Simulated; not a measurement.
# NbTe2: the effect of functional

NbTe2:

```
Te Nb
1.0
     3.72046    0.00000    0.00000
    -1.86023    3.22202    0.00000
     0.00000    0.00000    7.14827
Te Nb
2 1
Direct
  0.33333 0.66667 0.25437
  0.66667 0.33333 0.74563
  0.00000 0.00000 0.00000
```

Measurements of this composition are mostly on another form, of space group No. 12.

Alike in all runs:

| Quantity | Value |
| --- | --- |
| Program | unnamed code |
| Task | band structure |
| Potentials or basis | all-electron LAPW, scalar-relativistic |
| Basis error allowed | 0.002 eV/atom |
| k mesh | 8 × 8 × 4 |
| Occupations | fermi-dirac, width 0.05 eV |
| Spin | no spin polarisation |

```tsv
functional	cutoff	pressure (GPa)	largest force (eV/Å)
PBEsol	218 eV (chosen from the basis error)	?	?
LDA	217 eV (chosen from the basis error)	-5.1	0.31
r2SCAN	218 eV (chosen from the basis error)	-0.6	0.08
```

What does the run with functional PBEsol give?

Pressure -3.5 GPa; largest force 0.13 eV/Å.

Caveats: this functional lacks dispersion, which binds the layers, so the pressure and a relaxed spacing across them are unreliable (some runs).

Wall times with 3 atoms in the input: LDA band structure, 15 s; PBEsol band structure, 15 s; r2SCAN band structure, 19 s. They ran on 2 threads of Arm Neoverse V2. Each time covers all that its run computed. The hosts were shared with other jobs. The program was a development build.
